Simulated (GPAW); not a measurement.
## TiNi in GPAW: convergence with k mesh

TiNi:

```
Ni Ti
1.0
     2.98807    0.00000    0.00000
     0.00000    2.98807    0.00000
     0.00000    0.00000    2.98807
Ni Ti
1 1
Direct
  0.00000 0.00000 0.00000
  0.50000 0.50000 0.50000
```

The cell comes from a database or a generator and needn't be the stable form of this composition.

* Program: GPAW 26.7.0
* Task: convergence study
* Functional: r2SCAN
* Potentials or basis: GPAW PAW data sets (gpaw-data 1.2.1)
* Cutoff: 600 eV
* Basis: pw
* k mesh: 2 × 2 × 2
* Occupations: fermi-dirac, width 0.05 eV
* Spin: collinear spin, ferromagnetic start
* Starting moments: [1.0, 1.0] μB

These are the settings of the first run; the series varies k mesh, with any setting tied to it.

Hardware: 1 thread of Arm Neoverse V2, on a shared host.

Problem. The values tried are 2 × 2 × 2, 3 × 3 × 3, 4 × 4 × 4, 5 × 5 × 5, 6 × 6 × 6, 7 × 7 × 7, 8 × 8 × 8, 10 × 10 × 10, 12 × 12 × 12, loosest first. From which on does the largest site moment stay within 0.02 μB of the tightest run that finished?

Solution. From 7 × 7 × 7 on.

| k mesh | energy less the tightest run, at zero smearing (meV/atom) | pressure (GPa) | largest site moment (μB) | gap on the mesh (eV) | SCF cycles | CPU time (s) | peak memory (GiB) |
| --- | --- | --- | --- | --- | --- | --- | --- |
| 2 × 2 × 2 | 413.90 | 4.41 | 0.73 | 0.000 | 43 | 57 | 0.29 |
| 3 × 3 × 3 | -5.70 | 4.84 | 0.89 | 0.424 | 17 | 23 | 0.29 |
| 4 × 4 × 4 | -38.33 | 0.52 | 0.33 | 0.000 | 18 | 53 | 0.29 |
| 5 × 5 × 5 | 8.05 | 1.75 | 0.00 | 0.000 | 17 | 51 | 0.29 |
| 6 × 6 × 6 | 3.53 | 1.94 | 0.41 | 0.000 | 16 | 84 | 0.3 |
| 7 × 7 × 7 | -4.67 | 0.97 | 0.00 | 0.000 | 21 | 110 | 0.3 |
| 8 × 8 × 8 | timed out after 540 s | - | - | - | - | - | - |
| 10 × 10 × 10 | 0.00 | 1.08 | 0.00 | 0.000 | 23 | 340 | 0.33 |
| 12 × 12 × 12 | timed out after 230 s | - | - | - | - | - | - |

Against the tightest run, the gap on the mesh stays within 0.01 eV from 4 × 4 × 4 on. Not settled before the last step: the energy (to 1 meV/atom), the pressure (to 0.1 GPa). Meshes of other sizes hit other points, so gaps and Fermi surfaces needn't settle smoothly. The tightest run that finished is the yardstick and may itself not be fully converged.

Caveat, for the tightest run too: the stock nickel data set gives pressures a few GPa off other programs; the PAW data sets were made with another functional, which shifts forces and pressure a little.
